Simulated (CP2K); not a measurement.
## HgS under changes of volume

One of the cells (25.047 Å³/atom); the others are scaled copies at fixed shape and fractional positions:

```
Hg S
1.0
     4.13778    0.00000    0.00000
     2.06889    3.58342    0.00000
     2.06889    1.19447    3.37848
Hg S
1 1
Direct
  0.00000 0.00000 0.00000
  0.75000 0.75000 0.75000
```

Measurements of this composition are mostly on another form, of space group No. 152.

- Program: CP2K 2026.2
- Functional: PBEsol
- Potentials or basis: POTENTIAL_UZH Hg GTH-PBE-q12, S GTH-PBE-q6; TZVP-MOLOPT-PBE-GTH basis
- Density cutoff: 6123 eV
- k mesh: 8 × 8 × 8
- Occupations: fermi-dirac, width 0.05 eV
- Spin: no spin polarisation

```tsv
volume (Å³/atom)	energy over the lowest point (meV/atom)	pressure (GPa)
23.544	44.82	6.9
24.045	26.05	5.1
24.546	12.75	3.4
25.047	4.32	2.0
25.548	0.22	0.7
26.049	0.00	-0.5
26.550	?	?
```

What does the run at 26.550 Å³/atom give?

Energy over the lowest point 3.22 meV/atom; pressure -1.5 GPa.

Worked out: A Birch-Murnaghan fit of order 3 (a polynomial in V^(-2/3)) to the other rows has its minimum at 25.83 Å³/atom with B0 = V·E''(V) = 60 GPa and B' = 4.9. It gives 3.22 meV/atom at 26.550 Å³/atom, against the run's 3.22, and -dE/dV = -1.5 GPa, against -1.5.

Energies are extrapolated to zero smearing.

Caveats: the potentials were made for another functional, which shifts forces and pressure; the basis of atomic orbitals isn't converged, which shifts pressures, moduli and gaps.

Cost: 7 timed runs behind this (PBEsol single point; inputs of 2 atoms) took 21 to 28 s of wall time each (median 23 s), on one thread of Intel Xeon 6975P-C (Granite Rapids). Launch command: `OMP_NUM_THREADS=1 cp2k.psmp -i hgs_eos.inp -o hgs_eos.out`. The hosts were shared, so the times are rough.
